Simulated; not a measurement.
HfTc: stiffness from a series of strains

```xyz
2
Lattice="3.2700 0.0000 0.0000 0.0000 3.2700 0.0000 0.0000 0.0000 3.2700" Properties=species:S:1:pos:R:3 pbc="T T T"
Hf    0.0000    0.0000    0.0000
Tc    1.6350    1.6350    1.6350
```

Atom numbers follow the list: Hf1, Tc2.

The conventional cell has a = 3.270 Å, b = 3.270 Å, c = 3.270 Å, α = 90.00°, β = 90.00°, γ = 90.00°. Around Hf (atom 1) lie 8 Tc at 2.83 Å. Tc (atom 2) has 8 Hf at 2.83 Å as nearest neighbours.

The cell comes from COD entry 1523439, which wasn't checked; take it as a given geometry.

Spin polarisation is left out, and whether a magnetic state lies lower isn't shown here.

Spin–orbit coupling is left out, though it moves levels of the heavy atoms by tenths of an eV or more.

The calculation used an electronic-structure code, DFT, PBEsol, all-electron LAPW, scalar-relativistic.

Sampling and basis: a Γ-centred 13×13×13 k mesh, Fermi–Dirac smearing of 0.05 eV, basis error target 0.5 meV/atom, no spin polarisation.

The strain is applied along the Cartesian axes of the cell as listed (the other components stay zero). Fractional coordinates are held (clamped ions).

σ is the change of stress from the unstrained cell, whose pressure is -7.38 GPa (positive in compression); in σ tension is positive, so slopes are stress–strain coefficients at that pressure. In a metal the k mesh adds noise.

Only quantities that a quadratic follows smoothly over the whole series are listed; rougher ones are left out.

| εxx = εyy | σzz (GPa) | σxx (GPa) |
| --- | --- | --- |
| -0.0200 | -4.66 | -9.04 |
| 0.0000 | 0.00 | 0.00 |
| 0.0100 | 1.97 | 3.91 |
| 0.0200 | 3.74 | 7.44 |

Question: Fit the series and read off the stiffness at zero strain.

Answer: Least-squares fits y = p0 + p1 x + p2 x² to the rows give σzz (GPa): p1 = 210, p2 = -1100; σxx (GPa): p1 = 412, p2 = -2000. So 2 C12 = 210 GPa and C11 + C12 = 412 GPa.

Question: One run, at εxx = εyy = -0.0100, is withheld. Predict its row.

Answer: The fits give -2.22, -4.32; the run gave -2.20, -4.30.

Run times: 5 timed runs behind this (inputs of 2 atoms) took 68 to 95 s of wall time each (median 77 s), on one thread of Arm Neoverse V2 or Intel Xeon Platinum 8488C (Sapphire Rapids). Launch command: `dft run input.yaml --threads 1 --pin off --max-ram 3072MiB --backend cpu --events-out ev --progress --plain --runs-dir out`. The hosts were shared with other jobs. The program was a development build.
